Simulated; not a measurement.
MgO2H2 (started from an entry of an open crystallographic database) with hydrogen sites as listed, relaxed with r2SCAN+rVV10 in a plane-wave code: the symmetry is P-3m1 (No. 164, trigonal); a = 3.134 Å, c = 4.613 Å in the conventional setting, 7.85 Å³ an atom. Mg is surrounded by 6 O at 2.09 Å; H is surrounded by 1 O at 0.96 Å; O is surrounded by 1 H at 0.96 Å and 3 Mg at 2.09 Å. The primitive cell holds 5 atoms in 39.23 Å³. No spin polarisation and no zero-point or thermal motion.

Computed values: PBE gives a gap of 4.60 eV and PBE0 (25 % exact exchange) 7.19 eV; one over PBE's mean ε∞ is 0.377. HSE06 (6×6×4) gives a least gap of 6.45 eV, direct.

**What is the density?** The cell holds 1 Mg, 2 H, 2 O: M = 1×24.305 + 2×1.008 + 2×15.999 = 58.32 u in V = 39.23 Å³. ρ = 1.66054 × M/V = 1.66054 × 58.32/39.23 = 2.469 g/cm³, for the static r2SCAN+rVV10 lattice.

**Taking the gap as linear in the share of unscreened exchange, estimate the gap of the hybrid whose share is 1/ε∞.** The slope is (7.19 − 4.60)/0.25 = 10.36 eV per unit share, so E_g ≈ 4.60 + 10.36 × 0.377 = 8.51 eV. The run with that share gives 8.54 eV (6×6×4 mesh), +0.03 eV from the straight line.

**At what wavelength does absorption set in by HSE06, excitons left aside?** λ = 1239.84 eV nm/E: 192 nm for the least gap. That lies in the ultraviolet, so by this gap the crystal is transparent to visible light.

The meshes of the hybrids are coarse, so their gaps aren't converged to the digits shown.
